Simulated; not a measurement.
The system is MgB2.

```
Mg B
1.0
     3.08500    0.00000    0.00000
    -1.54250    2.67169    0.00000
     0.00000    0.00000    3.52300
Mg B
1 2
Direct
  0.00000 0.00000 0.00000
  0.66667 0.33333 0.50000
  0.33333 0.66667 0.50000
```

Base run:

* Program: an electronic-structure code
* Functional: PBE
* Potentials or basis: all-electron LAPW, scalar-relativistic
* Cutoff: 269 eV
* Density cutoff: 1075 eV
* Basis error allowed: 0.002 eV/atom
* k mesh: 10 × 10 × 8
* Occupations: fermi-dirac, width 0.05 eV
* Spin: no spin polarisation

Its results: pressure -0.9 GPa.

Q: The run is repeated on the same cell with these changes: functional from PBE to r2SCAN. What comes out?

A: Pressure -2.1 GPa.

Not every run made on this cell is shown here.

Run times: of two timed runs behind this (inputs of 3 atoms), the shorter needed 4.4 s of wall time and the longer 4.8 s, on 2 threads of Arm Neoverse V2. The hosts were shared with other jobs. The program was a development build.
